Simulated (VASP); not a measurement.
# PbO2 (Fm-3m) in VASP: notebook

One crystal, PbO2, is run at these levels: PBE, r2SCAN, LDA; tasks: single point.

Everything below comes from runs of VASP 6.6.1. Logs are shortened: lines on timing, memory, paths and dates and some standing lists are left out, and cuts for length are marked.

**1. Starting point**

It takes space group Fm-3m (No. 225, cubic). Conventional cell: a = 5.140 Å, b = 5.140 Å, c = 5.140 Å, α = 90.00°, β = 90.00°, γ = 90.00°. Around Pb (site symmetry m-3m) lie 8 O at 2.23 Å. O (site symmetry -43m) has 4 Pb at 2.23 Å as nearest neighbours.

**2. Single point, PBE**

The input, INCAR:

```
ALGO = Normal
EDIFF = 1E-7
ENCUT = 520
GGA = PE
ISIF = 2
ISMEAR = -1
LASPH = T
LCHARG = F
LREAL = F
LWAVE = F
NBANDS = 20
NELM = 100
PREC = Accurate
SIGMA = 0.1
```

The input, KPOINTS:

```
k-points
0
Gamma
  6 6 6
```

The input, POSCAR:

```
PbO2
1.0
    0.0000000000      2.5700000000      2.5700000000
    2.5700000000      0.0000000000      2.5700000000
    2.5700000000      2.5700000000      0.0000000000
Pb O
1 2
Direct
    0.0000000000      0.0000000000      0.0000000000
    0.2500000000      0.2500000000      0.2500000000
    0.7500000000      0.7500000000      0.7500000000
```

Potentials or basis: VASP PAW PBE potentials, release 64 (Pb_d, O).

Launch:

```
$ cat potpaw_PBE.64/Pb_d/POTCAR potpaw_PBE.64/O/POTCAR > POTCAR
$ mpirun -np 1 vasp_std > vasp.out
```

OUTCAR:

```text
EDIFF = 1E-7
   ENCUT = 520
   GGA = PE
   ISIF = 2
   ISMEAR = -1
   LASPH = T
   LREAL = F
   NELM = 100
   PREC = Accurate

 ion  position               nearest neighbor table
   1  0.000  0.000  0.000-   3 2.23   3 2.23   3 2.23   2 2.23   3 2.23   2 2.23   2 2.23   2 2.23

   2  0.250  0.250  0.250-   1 2.23   1 2.23   1 2.23   1 2.23
   3  0.750  0.750  0.750-   1 2.23   1 2.23   1 2.23   1 2.23

  LATTYP: Found a face centered cubic cell.
 ALAT       =     5.1400000000

  Lattice vectors:

 A1 = (   0.0000000000,   2.5700000000,   2.5700000000)
 A2 = (   2.5700000000,   0.0000000000,   2.5700000000)
 A3 = (   2.5700000000,   2.5700000000,   0.0000000000)

Analysis of symmetry for initial positions (statically):
=====================================================================
 Subroutine PRICEL returns:
 Original cell was already a primitive cell.

 Routine SETGRP: Setting up the symmetry group for a
 face centered cubic supercell.

 Subroutine GETGRP returns: Found 48 space group operations
 (whereof 48 operations were pure point group operations)
 out of a pool of 48 trial point group operations.

The static configuration has the point symmetry O_h .

Analysis of symmetry for dynamics (positions and initial velocities):
=====================================================================
 Subroutine PRICEL returns:
 Original cell was already a primitive cell.

 Routine SETGRP: Setting up the symmetry group for a
 face centered cubic supercell.

 Subroutine GETGRP returns: Found 48 space group operations
 (whereof 48 operations were pure point group operations)
 out of a pool of 48 trial point group operations.

The dynamic configuration has the point symmetry O_h .

 Subroutine INISYM returns: Found 48 space group operations
 (whereof 48 operations are pure point group operations),
 and found     1 'primitive' translations

----------------------------------------------------------------------------------------

                                     Primitive cell

  volume of cell :      33.9492

  direct lattice vectors                    reciprocal lattice vectors
     0.000000000  2.570000000  2.570000000    -0.194552529  0.194552529  0.194552529
     2.570000000  0.000000000  2.570000000     0.194552529 -0.194552529  0.194552529
     2.570000000  2.570000000  0.000000000     0.194552529  0.194552529 -0.194552529

  length of vectors
     3.634528855  3.634528855  3.634528855     0.336974865  0.336974865  0.336974865

  position of ions in fractional coordinates (direct lattice)
     0.000000000  0.000000000  0.000000000
     0.250000000  0.250000000  0.250000000
     0.750000000  0.750000000  0.750000000

  ion indices of the primitive-cell ions
   primitive index   ion index
                 1           1
                 2           2
                 3           3

----------------------------------------------------------------------------------------

 KPOINTS: k-points

Automatic generation of k-mesh.
 Grid dimensions read from file:
 generate k-points for:    6    6    6

 Generating k-lattice:

  Cartesian coordinates                     Fractional coordinates (reciprocal lattice)
    -0.032425422  0.032425422  0.032425422     0.166666667  0.000000000  0.000000000
     0.032425422 -0.032425422  0.032425422     0.000000000  0.166666667  0.000000000
     0.032425422  0.032425422 -0.032425422     0.000000000  0.000000000  0.166666667

  Length of vectors
     0.056162478  0.056162478  0.056162478

  Shift w.r.t. Gamma in fractional coordinates (k-lattice)
     0.000000000  0.000000000  0.000000000

 Subroutine IBZKPT returns following result:
 ===========================================

 Found     16 irreducible k-points:

 Following reciprocal coordinates:
            Coordinates               Weight
  0.000000  0.000000  0.000000      1.000000
  0.166667  0.000000  0.000000      8.000000
  0.333333  0.000000  0.000000      8.000000
  0.500000  0.000000  0.000000      4.000000
  0.166667  0.166667  0.000000      6.000000
  0.333333  0.166667  0.000000     24.000000
[... 8 lines left out ...]
 -0.333333  0.333333  0.166667     24.000000
 -0.333333  0.500000  0.166667     12.000000
   k-points           NKPTS =     16   k-points in BZ     NKDIM =     16   number of bands    NBANDS=     20
   number of dos      NEDOS =    301   number of ions     NIONS =      3
   total plane-waves  NPLWV =  21952
   dimension x,y,z NGX =    28 NGY =   28 NGZ =   28
   dimension x,y,z NGXF=    56 NGYF=   56 NGZF=   56
   ions per type =               1   2
   NGX,Y,Z   is equivalent  to a cutoff of  12.81, 12.81, 12.81 a.u.
   NGXF,Y,Z  is equivalent  to a cutoff of  25.61, 25.61, 25.61 a.u.
 SYSTEM =  unknown system
   PREC   = accura    normal or accurate (medium, high low for compatibility)
   ISTART =      0    job   : 0-new  1-cont  2-samecut
   ICHARG =      2    charge: 1-file 2-atom 10-const
   ISPIN  =      1    spin polarized calculation?
   LNONCOLLINEAR =      F non collinear calculations
   LSORBIT =      F    spin-orbit coupling
   LASPH  =      T    aspherical Exc in radial PAW
   ENCUT  =  520.0 eV  38.22 Ry    6.18 a.u.   6.76  6.76  6.76*2*pi/ulx,y,z
   NELM   =    100;   NELMIN=  2; NELMDL= -5     # of ELM steps
   EDIFF  = 0.1E-06   stopping-criterion for ELM
   LREAL  =      F    real-space projection
   EDIFFG = 0.1E-05   stopping-criterion for IOM
   NSW    =      0    number of steps for IOM
   IBRION =     -1    ionic relax: 0-MD 1-quasi-New 2-CG
   NFREE  =      0    steps in history (QN), initial steepest desc. (CG)
   ISIF   =      2    stress and relaxation
   ISYM   =      2    0-nonsym 1-usesym 2-fastsym
   POTIM  = 0.5000    time-step for ionic-motion
   TEBEG  =    0.0;   TEEND  =   0.0 temperature during run
   PSTRESS=    0.0 pullay stress
   NELECT =      26.0000    total number of electrons
   NUPDOWN=      -1.0000    fix difference up-down
   EMIN   =  10.00;   EMAX   =-10.00  energy-range for DOS
   EFERMI =   0.00;   METHOD = LEGACY
   ISMEAR =    -1;   SIGMA  =   0.10  broadening in eV -4-tet -1-fermi 0-gaus
   EFERMI_NEDOS =   21; number of points for ismear=-14 and -15
   IALGO  =     38    algorithm
   IMIX   =      4    mixing-type and parameters
     AMIX     =   0.40;   BMIX     =  1.00
     AMIX_MAG =   1.60;   BMIX_MAG =  1.00
  volume/ion in A,a.u.               =      11.32        76.37
  Fermi-wavevector in a.u.,A,eV,Ry     =   1.497808  2.830447 30.523704  2.243429
  Thomas-Fermi vector in A             =   2.609648
   LORBIT       =      0    0 simple, 1 ext, 2 COOP (PROOUT), +10 PAW based schemes
   GGA     = PE    functional components
   LHFCALC =     F    Hartree Fock is set to
   AEXX    =    0.0000 exact exchange contribution
   IVDW    =     0    specifies the selected vdW correction
   LEPSILON=     F    determine dielectric tensor
   LRPA    =     F    only Hartree local field effects (RPA)
 non-spin polarized calculation
  energy-cutoff  :      520.00
  volume of cell :       33.95
 maximum number of plane-waves:       941
   NGX = 13   NGY = 13   NGZ = 13

 number of electron      25.9999990 magnetization

 Free energy of the ion-electron system (eV)
  ---------------------------------------------------
  ext. energy  EPLUGINS =         0.00000000
  ---------------------------------------------------
  free energy    TOTEN  =       -15.15681138 eV

  energy without entropy =      -15.15262840  energy(sigma->0) =      -15.15471989

 E-fermi :   7.9802     XC(G=0): -11.9780

 val. band max:        7.7123452068   @ k =  -0.3333   0.5000   0.1667
 cond. band min:       8.7521377939   @ k =   0.1667   0.1667   0.0000
 fundamental gap:      1.0397925872
 Fermi energy:         7.9802436526

 k-point     1 :       0.0000    0.0000    0.0000
  band No.  band energies     occupation
      1     -12.1362      2.00000
      2      -8.2921      2.00000
      3      -8.2621      2.00000
      4      -8.2621      2.00000
      5      -8.2621      2.00000
      6      -7.8184      2.00000
[... 12 lines left out ...]
     19      24.1325      0.00000
     20      24.1325      0.00000

 k-point     2 :       0.1667    0.0000    0.0000
  band No.  band energies     occupation
      1     -11.8595      2.00000
      2      -9.4129      2.00000
      3      -8.2099      2.00000
      4      -8.2099      2.00000
      5      -7.8210      2.00000
      6      -7.8210      2.00000
[... 12 lines left out ...]
     19      23.9904      0.00000
     20      23.9904      0.00000

 k-point     3 :       0.3333    0.0000    0.0000
  band No.  band energies     occupation
      1     -11.3295      2.00000
      2      -9.9819      2.00000
      3      -8.1410      2.00000
      4      -8.1410      2.00000
      5      -7.7850      2.00000
      6      -7.7850      2.00000
[... 12 lines left out ...]
     19      23.8384      0.00000
     20      24.1197      0.00000

 k-point     4 :       0.5000    0.0000    0.0000
  band No.  band energies     occupation
      1     -11.2011      2.00000
      2      -9.8908      2.00000
      3      -8.1289      2.00000
      4      -8.1289      2.00000
      5      -7.7413      2.00000
      6      -7.7413      2.00000
[... 12 lines left out ...]
     19      23.7229      0.00000
     20      23.7229      0.00000

 k-point     5 :       0.1667    0.1667    0.0000
  band No.  band energies     occupation
      1     -11.7563      2.00000
      2      -9.6309      2.00000
      3      -8.1611      2.00000
      4      -8.1611      2.00000
      5      -7.8668      2.00000
      6      -7.7917      2.00000
[... 12 lines left out ...]
     19      24.1055      0.00000
     20      24.2592      0.00000

 k-point     6 :       0.3333    0.1667    0.0000
  band No.  band energies     occupation
      1     -11.2533      2.00000
      2     -10.1965      2.00000
      3      -8.0731      2.00000
      4      -8.0298      2.00000
      5      -7.8563      2.00000
      6      -7.7589      2.00000
[... 12 lines left out ...]
     19      24.1511      0.00000
     20      26.4357      0.00000

 k-point     7 :       0.5000    0.1667    0.0000
  band No.  band energies     occupation
      1     -11.0329      2.00000
      2     -10.2258      2.00000
      3      -8.0489      2.00000
      4      -7.9634      2.00000
      5      -7.7408      2.00000
      6      -7.5556      2.00000
[... 12 lines left out ...]
     19      24.1040      0.00000
     20      26.2973      0.00000

 k-point     8 :      -0.3333    0.1667    0.0000
  band No.  band energies     occupation
      1     -11.0590      2.00000
      2     -10.2625      2.00000
      3      -8.0600      2.00000
      4      -7.9499      2.00000
      5      -7.8145      2.00000
      6      -7.5469      2.00000
[... 12 lines left out ...]
     19      23.6424      0.00000
     20      26.3544      0.00000

 k-point     9 :      -0.1667    0.1667    0.0000
  band No.  band energies     occupation
      1     -11.4662      2.00000
      2      -9.9789      2.00000
      3      -8.1400      2.00000
      4      -8.0603      2.00000
      5      -7.8548      2.00000
      6      -7.7624      2.00000
[... 12 lines left out ...]
     19      23.7043      0.00000
     20      25.4127      0.00000

 k-point    10 :       0.3333    0.3333    0.0000
  band No.  band energies     occupation
      1     -10.8348      2.00000
      2     -10.5730      2.00000
      3      -7.9836      2.00000
      4      -7.9401      2.00000
      5      -7.9401      2.00000
      6      -7.7382      2.00000
[... 12 lines left out ...]
     19      24.0671      0.00000
     20      27.3040      0.00000

 k-point    11 :       0.5000    0.3333    0.0000
  band No.  band energies     occupation
      1     -10.7975      2.00000
      2     -10.4682      2.00000
      3      -8.0156      2.00000
      4      -7.8873      2.00000
      5      -7.7323      2.00000
      6      -7.5786      2.00000
[... 12 lines left out ...]
     19      24.4741      0.00000
     20      25.8456      0.00000

 k-point    12 :      -0.3333    0.3333    0.0000
  band No.  band energies     occupation
      1     -10.8016      2.00000
      2     -10.4948      2.00000
      3      -7.9523      2.00000
      4      -7.9176      2.00000
      5      -7.8046      2.00000
      6      -6.8597      2.00000
[... 12 lines left out ...]
     19      24.1405      0.00000
     20      25.9597      0.00000

 k-point    13 :       0.5000    0.5000    0.0000
  band No.  band energies     occupation
      1     -10.9071      2.00000
      2     -10.2356      2.00000
      3      -8.0664      2.00000
      4      -7.8182      2.00000
      5      -7.8182      2.00000
      6      -7.7112      2.00000
[... 12 lines left out ...]
     19      24.0570      0.00000
     20      25.9499      0.00000

 k-point    14 :       0.5000    0.3333    0.1667
  band No.  band energies     occupation
      1     -10.8250      2.00000
      2     -10.5470      2.00000
      3      -7.9677      2.00000
      4      -7.9512      2.00000
      5      -7.8105      2.00000
      6      -7.5194      2.00000
[... 12 lines left out ...]
     19      24.2208      0.00000
     20      26.0882      0.00000

 k-point    15 :      -0.3333    0.3333    0.1667
  band No.  band energies     occupation
      1     -10.7959      2.00000
      2     -10.5028      2.00000
      3      -7.9510      2.00000
      4      -7.9141      2.00000
      5      -7.7818      2.00000
      6      -6.9740      2.00000
[... 12 lines left out ...]
     19      24.3507      0.00000
     20      26.0658      0.00000

 k-point    16 :      -0.3333    0.5000    0.1667
  band No.  band energies     occupation
      1     -10.7870      2.00000
      2     -10.4693      2.00000
      3      -7.9991      2.00000
      4      -7.8179      2.00000
      5      -7.7666      2.00000
      6      -7.2445      2.00000
[... 12 lines left out ...]
     19      24.9907      0.00000
     20      25.2186      0.00000

------------------------ aborting loop because EDIFF is reached ----------------------------------------

  FORCE on cell =-STRESS in cart. coord.  units (eV):
  Direction    XX          YY          ZZ          XY          YZ          ZX
  --------------------------------------------------------------------------------------
  -------------------------------------------------------------------------------------
  Total        6.3360833      6.3360833      6.3360833     -0.0000000      0.0000000      0.0000000
  in kB      299.0212788    299.0212788    299.0212788     -0.0000000      0.0000000      0.0000000
  external PRESSURE =     299.0212788 kB  Pullay stress =       0.0000000 kB

 VOLUME and BASIS-vectors are now :
 -----------------------------------------------------------------------------
  energy-cutoff  :      520.00
  volume of cell :       33.95
      direct lattice vectors                 reciprocal lattice vectors
     0.000000000  2.570000000  2.570000000    -0.194552529  0.194552529  0.194552529
     2.570000000  0.000000000  2.570000000     0.194552529 -0.194552529  0.194552529
     2.570000000  2.570000000  0.000000000     0.194552529  0.194552529 -0.194552529

 POSITION                                       TOTAL-FORCE (eV/Angst)
 -----------------------------------------------------------------------------------
      0.00000      0.00000      0.00000         0.000000     -0.000000     -0.000000
      1.28500      1.28500      1.28500        -0.000000     -0.000000      0.000000
      3.85500      3.85500      3.85500         0.000000      0.000000     -0.000000
 -----------------------------------------------------------------------------------
    total drift:                                0.000000     -0.000000      0.000000

  FREE ENERGIE OF THE ION-ELECTRON SYSTEM (eV)
  ---------------------------------------------------
  free  energy   TOTEN  =       -15.1568113813 eV

  energy  without entropy=      -15.1526284007  energy(sigma->0) =      -15.15471989
```

It took 18 s on 1 thread of Intel Xeon Platinum 8488C (Sapphire Rapids), shared host; peak memory 0.15 GiB.

Results:

```
Free energy            : -15.1568 eV
Pressure               : 29.9 GPa
Band gap on the k mesh : none (metal or under the smearing width)
```

Caveat: the pressure on the cell as given is tens of GPa. The run has no spin-orbit coupling, so splittings on Pb are missing.

**3. Single point, r2SCAN**

POSCAR is that of step 2.

The input, INCAR.step1:

```
SYSTEM = PbO2
ALGO = Normal ; EDIFF = 1E-4
ENCUT = 520 ; GGA = PE
ISMEAR = -1 ; LASPH = .True.
LCHARG = .False. ; LREAL = .False.
LWAVE = .True. ; NBANDS = 20
NELM = 80 ; PREC = Accurate
SIGMA = 0.1
```

The input, INCAR.step2:

```
SYSTEM = PbO2
ALGO = Normal ; EDIFF = 1E-6
ENCUT = 520 ; ISIF = 2
ISMEAR = -1 ; ISTART = 1
LASPH = .True. ; LCHARG = .False.
LMIXTAU = .True. ; LREAL = .False.
LWAVE = .False. ; METAGGA = R2SCAN
NBANDS = 20 ; NELM = 80
PREC = Accurate ; SIGMA = 0.1
```

The input, KPOINTS:

```
k-points
0
Gamma
  6 6 6
  0 0 0
```

Potentials or basis: VASP PAW PBE potentials, release 64 (Pb_d, O).

Launch:

```
$ cat potpaw_PBE.64/Pb_d/POTCAR potpaw_PBE.64/O/POTCAR > POTCAR
$ cp INCAR.step1 INCAR
$ mpirun -np 1 vasp_std > vasp.out
$ cp INCAR.step2 INCAR
$ mpirun -np 1 vasp_std > vasp.out
```

It took 42 s on 1 thread of Intel Xeon Platinum 8488C (Sapphire Rapids), shared host; peak memory 0.16 GiB.

Results (log left out):

```
Free energy            : -70.5278 eV
Pressure               : 23.2 GPa
Band gap on the k mesh : none (metal or under the smearing width)
```

Levels at points of the mesh, in eV from the Fermi level:
| k point | band 9 | band 10 | band 11 | band 12 | band 13 | band 14 | band 15 | band 16 | band 17 | band 18 |
| --- | --- | --- | --- | --- | --- | --- | --- | --- | --- | --- |
| (0.00, 0.00, 0.00) | -2.54 | -2.54 | -1.84 | -1.84 | -1.84 | -1.42 | 7.83 | 7.83 | 7.83 | 12.53 |
| (0.50, 0.00, 0.00) | -4.31 | -3.73 | -3.73 | -1.94 | -1.94 | 3.72 | 7.93 | 11.31 | 11.31 | 16.25 |
| (0.50, 0.50, 0.00) | -5.80 | -5.80 | -0.69 | -0.43 | -0.43 | 2.49 | 7.74 | 9.94 | 13.06 | 13.06 |

Caveat: so large a pressure means that the cell lies far from this level's equilibrium, or that cutoff or potentials fall short; the potentials were made for another functional, which shifts forces and pressure.

**4. Single point, LDA**

The input, INCAR:

```
ALGO = Normal
EDIFF = 1E-6
ENCUT = 520
ISIF = 2
ISMEAR = -1
LASPH = True
LCHARG = True
LELF = True
LREAL = False
LVHAR = True
LWAVE = False
NBANDS = 20
NELM = 60
PREC = Accurate
SIGMA = 0.1
```

The input, KPOINTS:

```
k-points
0
Gamma
  6 6 6
```

POSCAR is that of step 3.

Potentials or basis: VASP PAW LDA potentials, release 64 (Pb_d, O).

Launch:

```
$ cat potpaw_LDA.64/Pb_d/POTCAR potpaw_LDA.64/O/POTCAR > POTCAR
$ mpirun -np 1 vasp_std > vasp.out
```

Wall time 16 s (1 thread of Intel Xeon Platinum 8488C (Sapphire Rapids), shared host); peak memory 0.14 GiB.

Results (log left out):

* Free energy: -18.0060 eV
* Pressure: 16.7 GPa
* Band gap on the k mesh: none (metal or under the smearing width)

Levels at points of the mesh, in eV from the Fermi level:
```
           k point  band 11  band 12  band 13  band 14  band 15  band 16
(0.00, 0.00, 0.00)    -1.83    -1.83    -1.83    -1.75     6.87     6.87
(0.50, 0.00, 0.00)    -3.75    -1.91    -1.91     3.28     7.17    10.23
(0.50, 0.50, 0.00)    -0.69    -0.43    -0.43     2.00     6.84     9.17
```

Caveat: so large a pressure means that the cell lies far from this level's equilibrium, or that cutoff or potentials fall short. The run has no spin-orbit coupling, so splittings on Pb are missing.

**5. Overview**

| level | potentials or basis | gap on the mesh (eV) | pressure (GPa) |
| --- | --- | --- | --- |
| PBE | VASP PAW PBE potentials, release 64 (Pb_d, O) | none | 29.9 |
| r2SCAN | VASP PAW PBE potentials, release 64 (Pb_d, O) | none | 23.2 |
| LDA | VASP PAW LDA potentials, release 64 (Pb_d, O) | none | 16.7 |

Alike in all rows: task single point; no spin polarisation; cell as given; k mesh 6 × 6 × 6; cutoff (eV) 520; smearing fermi-dirac 0.1 eV.

Caveats: so large a pressure means that the cell lies far from this level's equilibrium, or that cutoff or potentials fall short (some runs); the pressure on the cell as given is tens of GPa (some runs); the potentials were made for another functional, which shifts forces and pressure (some runs).

Total energies depend on the potentials used, so only differences within one code and one set of settings carry meaning.
